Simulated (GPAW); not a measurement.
Runs of GPAW 26.7.0 on KI. The structure is cubic, space group Fm-3m (No. 225). The conventional cell has a = 7.066 Å, b = 7.066 Å, c = 7.066 Å, α = 90.00°, β = 90.00°, γ = 90.00°. I (site symmetry m-3m) has 6 K at 3.53 Å as nearest neighbours. Around K (site symmetry m-3m) lie 6 I at 3.53 Å. 

| level | potentials or basis | gap on the mesh (eV) | pressure (GPa) | relaxed volume (Å³/atom) |
| --- | --- | --- | --- | --- |
| RPBE | the program's PAW data sets (release 1.2.1) made for this functional, pw | (c) | 0.0 | 50.96 |
| RPBE+D3(BJ) | the program's PAW data sets (release 1.2.1) made for this functional, pw | 4.35 | 0.0 | (b) |
| RPBE+D4 | the program's PAW data sets (release 1.2.1) made for this functional, pw | (a) | 0.0 | 46.18 |
| r2SCAN | GPAW PAW data sets (gpaw-data 1.2.1), pw | 4.59 | 0.0 | 44.53 |

Alike in all rows: task relaxation of cell and atoms; no spin polarisation; cell relaxed; k mesh 7 × 7 × 7; cutoff (eV) 600; smearing fermi-dirac 0.05 eV.

Problem. Estimate the missing entries.

Solution. (a) 4.18; (b) 31.54; (c) 3.96.

Caveats: the real-space grid changes only in steps as the cell moves; spin-orbit coupling is left out, which moves the levels of the heavy elements; an odd mesh through Γ misses points on the zone boundary, where band edges often lie; the volume moved by over 15 % at a fixed basis, so the end points are rough (some runs); the PAW data sets were made with another functional, which shifts forces and pressure a little (some runs).

A k mesh can miss the band edges, and the runs leave out spin-orbit coupling on I.

Wall time of the runs with 2 atoms in the input: RPBE cell relaxation, 81 s; RPBE+D3(BJ) cell relaxation, 82 s; RPBE+D4 cell relaxation, 1.9 min; r2SCAN cell relaxation, 4.9 min. They ran on one thread of Arm Neoverse V1. Each time covers all that its run computed. The hosts were shared with other jobs.
